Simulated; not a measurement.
# ZnCdS2: a single-point run

The task is a single-point run on ZnCdS2. The structure is shown as the input types it.

Computed with an electronic-structure code (density functional or hybrid calculation with the settings of its input, plane waves (as first typed), unless a step's input says otherwise).

**1. The system as given**

It takes space group P-4m2 (No. 115, tetragonal). The conventional cell has a = 3.957 Å, b = 3.957 Å, c = 5.701 Å, α = 90.00°, β = 90.00°, γ = 90.00°. Around Zn (site symmetry -4m2) lie 4 S at 2.35 Å. Cd (site symmetry -4m2) has 4 S at 2.53 Å as nearest neighbours. S (site symmetry 2mm) is surrounded by 2 Zn at 2.35 Å and 2 Cd at 2.53 Å.

As a file:

```
CELL_PARAMETERS angstrom
3.95709 0.00000 0.00000
0.00000 3.95709 0.00000
0.00000 0.00000 5.70089
ATOMIC_POSITIONS crystal
Zn 0.00000 0.00000 0.50000
Cd 0.50000 0.50000 0.00000
S 0.50000 0.00000 0.27596
S 0.00000 0.50000 0.72404
```

**2. Running it**

Contents of input.yaml:

```yaml
crystal:
  lattice:
    - [3.9570878726, 0.0, 0.0]
    - [0.0, 3.9570878726, 0.0]
    - [0.0, 0.0, 5.7008858473]
  atoms:
    - { symbol: Zn, position: [0.0, 0.0, 0.5] }
    - { symbol: Cd, position: [0.5, 0.5, 0.0] }
    - { symbol: S, position: [0.5, 0.0, 0.275963294] }
    - { symbol: S, position: [0.0, 0.5, 0.724036706] }
kpoints:
  mp_grid: { grid: [4, 4, 4] }
hamiltonian:
  xc: pbe
scf:
  occupations: { method: fixed }
  n_extra_bands: 5
  max_iter: 96
output:
  forces: true
  stress: true
  eigenvalues: true
basis:
  ecutwfc: 120
```

Launch:

```console
$ dft run input.yaml --threads 4 --pin off --max-ram 4608MiB --backend cpu --events-out ev --progress --plain --runs-dir out
```

Q: Will this input give a usable result? If not, why, and what should change?

This run ends as converged, with warnings (cutoff below recommended, metallic iterate). Its log warns: «basis.ecutwfc = 120 eV is below the records' recommended 420 eV ...»

The suspect setting: basis.ecutwfc is 120. With so few plane waves the basis is incomplete by a wide margin. The potentials' recommended cutoff is 420 eV.

The test: delete basis.ecutwfc (the default then holds).

Run times: of two timed runs behind this (inputs of 4 atoms), the shorter needed 0.95 s of wall time and the longer 2.1 s, on 4 threads of Arm Neoverse N1. For example: PBE single point, 2.1 s. The hosts were shared with other jobs. The program was a development build.
